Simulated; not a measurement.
# Relaxation of LiPb

The calculation used DFT PBEsol, scalar-relativistic, plane waves, PAW. Settings: 420 eV cutoff, 12×12×12 k-mesh, Gaussian smearing of 0.10 eV, no spin polarisation.

What was changed: relaxed at 12 GPa.

Spin–orbit coupling is left out, which can shift energies with elements as heavy as these.

Other phases may be more stable at this pressure.

Command:

```bash
dft run input.yaml --threads 1 --pin off --max-ram 2560MiB --backend cpu --events-out ev --progress --plain --runs-dir out
```

Input:

```yaml
crystal:
  lattice:
    - [2.3482117223, 1.35574067, 1.9174992535]
    - [-2.3482117223, 1.35574067, 1.9174992535]
    - [0.0, -2.71148134, 1.9174992535]
  atoms:
    - { symbol: Li, position: [0.5, 0.5, 0.5] }
    - { symbol: Pb, position: [0.0, 0.0, 0.0] }
basis:
  ecutwfc: 420
kpoints:
  mp_grid: { grid: [12, 12, 12] }
hamiltonian:
  xc: pbesol
scf:
  occupations: { method: gaussian, width: 0.1 }
output:
  forces: true
  stress: true
  eigenvalues: true
relax:
  adjacent_minimum: "off"
  f_tol: 0.008
  max_steps: 50
  cell: { stress_tol: 0.08, p_target: 12.0 }
```

F is the free energy. Steps run on the plane waves of an earlier cell, but the last one, and at times one on the way, on a freshly chosen basis, so a repeated geometry can differ a little in energy. The relaxation lowers the enthalpy F + PV at the target pressure, so F itself can rise.

At step 2 F + PV rises: a step can overshoot before the optimiser corrects it.

Steps:

| step | F − F(1) (eV) | largest force component (eV/Å) | V (Å³/atom) | P (GPa) |
| --- | --- | --- | --- | --- |
| 1 | 0.0000 | 0.000 | 18.313 | 8.93 |
| 2 | 0.3425 | 0.000 | 16.306 | 19.38 |
| 3 | 0.0818 | 0.000 | 17.674 | 11.67 |
| 4 | 0.0918 | 0.000 | 17.606 | 11.99 |
| 5 | 0.0920 | 0.000 | 17.606 | 11.99 |

Relaxed structure:

```xyz
2
Lattice="2.3176 1.3381 1.8924 -2.3176 1.3381 1.8924 0.0000 -2.6762 1.8924" Properties=species:S:1:pos:R:3 pbc="T T T"
Li    0.0000    0.0000    2.8385
Pb    0.0000    0.0000    0.0000
```

It takes space group Pm-3m (No. 221, cubic). Conventional cell: a = 3.278 Å, b = 3.278 Å, c = 3.278 Å, α = 90.00°, β = 90.00°, γ = 90.00°. Around Li (site symmetry m-3m) lie 8 Pb at 2.84 Å. Pb (site symmetry m-3m) has 8 Li at 2.84 Å as nearest neighbours.

The run converged. Time: 45 s on 1 thread of Arm Neoverse N1, on a shared host, peak memory 0.38 GiB.